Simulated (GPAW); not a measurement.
Runs of GPAW 26.7.0 on Sb. It takes space group Fm-3m (No. 225, cubic). The conventional cell has a = 4.742 Å, b = 4.742 Å, c = 4.742 Å, α = 90.00°, β = 90.00°, γ = 90.00°. Sb (site symmetry m-3m) has 12 Sb at 3.35 Å as nearest neighbours. This isn't the form of Sb at room conditions, which is rhombohedral.

```tsv
task	level	potentials or basis	cell	k mesh	cutoff (eV)	maxiter	optimizer	fmax	max steps	convergence	gap on the mesh (eV)	pressure (GPa)	relaxed volume (Å³/atom)
relaxation of cell and atoms	PBEsol+D4	PAW data sets generated in the run's folder for this functional, pw	relaxed	10 × 10 × 10	600	150	BFGS	0.02 eV/Å	60	density=1e-05 forces=0.0001	none	0.0	25.19
relaxation of cell and atoms	PBEsol+D3(BJ)+ATM	PAW data sets generated in the run's folder for this functional, pw	relaxed	10 × 10 × 10	600	150	BFGS	0.02 eV/Å	60	density=1e-05 forces=0.0001	none	0.0	(a)
relaxation of cell and atoms	PBEsol	PAW data sets generated in the run's folder for this functional, pw	relaxed	10 × 10 × 10	600	150	BFGS	0.02 eV/Å	60	density=1e-05 forces=0.0001	none	0.0	25.99
relaxation of cell and atoms	PBEsol+D3	PAW data sets generated in the run's folder for this functional, pw	relaxed	10 × 10 × 10	600	150	BFGS	0.02 eV/Å	60	density=1e-05 forces=0.0001	none	0.1	25.33
relaxation of cell and atoms	PBEsol+D3(BJ)	PAW data sets generated in the run's folder for this functional, pw	relaxed	10 × 10 × 10	600	150	BFGS	0.02 eV/Å	60	density=1e-05 forces=0.0001	none	0.0	(b)
single point	r2SCAN	GPAW PAW data sets (gpaw-data 1.2.1), pw	as given	8 × 8 × 8	450	120	-	-	-	default	none	0.0	-
```

Alike in all rows: no spin polarisation; smearing fermi-dirac 0.05 eV.

Fill in the values left out.

(a) 24.82; (b) 24.69.

Caveats: the real-space grid changes only in steps as the cell moves (some runs); pairwise dispersion overbinds metals, which lowers pressure and volume (some runs); the cutoff is short for stress and forces, so pressures can be off by a GPa or more (some runs); the PAW data sets were made with another functional, which shifts forces and pressure a little (some runs).

A k mesh can miss the band edges, and the runs leave out spin-orbit coupling on Sb.

A gap of «none» marks a metal or a gap under the smearing width.

Runs at the PBE level aren't shown here.

Time and hardware: 6 timed runs behind this took 30 to 62 s of wall time each (median 54 s), on one thread of AMD EPYC 7R43 (Zen 3) or Arm Neoverse N1. Among them: r2SCAN single point, 30 s; PBEsol cell relaxation, 45 s; PBEsol+D3 cell relaxation, 48 s; PBEsol+D3(BJ) cell relaxation, 61 s; PBEsol+D4 cell relaxation, 61 s. The times give a sense of scale, and aren't a controlled comparison. The hosts were shared with other jobs, which can slow a run.
